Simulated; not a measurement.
The system is SbPd.

```
Sb Pd
1.0
     4.07530    0.00000    0.00000
    -2.03765    3.52931    0.00000
     0.00000    0.00000    5.59100
Sb Pd
2 2
Direct
  0.66667 0.33333 0.75000
  0.33333 0.66667 0.25000
  0.00000 0.00000 0.50000
  0.00000 0.00000 0.00000
```

* Program: an electronic-structure code
* Task: relaxation of cell and atoms
* Functional: LDA
* Potentials or basis: built-in PAW
* Cutoff: 420 eV (not typed: the program's choice for these potentials)
* k mesh: 8 × 8 × 5
* Occupations: fermi-dirac, width 0.05 eV
* Spin: no spin polarisation

At the start: volume 20.10 Å³/atom.

Where does the relaxation end?

It ends after 4 steps and the volume is 19.70 Å³/atom (-2.0 %); space group P6_3/mmc (No. 194, to 0.05 Å).

Step by step:
| step | energy change (eV) | largest force (eV/Å) | volume (Å³) |
| --- | --- | --- | --- |
| 1 | 0.0000 | 0.0000 | 80.42 |
| 2 | -0.0146 | 0.0000 | 78.95 |
| 3 | -0.0148 | 0.0000 | 78.81 |
| 4 | -0.0142 | 0.0000 | 78.81 |

Final structure:
```
Sb Pd
1.0
     4.06201    0.00000    0.00000
    -2.03101    3.51780    0.00000
     0.00000    0.00000    5.51554
Sb Pd
2 2
Direct
  0.66667 0.33333 0.75000
  0.33333 0.66667 0.25000
  0.00000 0.00000 0.50000
  0.00000 0.00000 0.00000
```

Caveat: the plane-wave basis is chosen anew once the cell has moved, so the energies of steps on either side of that aren't comparable; the PAW data sets come from PBE, with cores solved anew for the run's functional, which leaves a small shift of forces and pressure.

Timing: a run of the LDA cell relaxation behind this (4 atoms in its input) needed 61 s on one thread of Intel Xeon at 2.3 GHz, with a peak memory of 0.44 GiB. The command was `dft run input.yaml --threads 1 --pin off --max-ram 3584MiB --backend cpu --events-out ev --progress --plain --runs-dir out`. The host was shared, so the time is rough. The program was a development build.
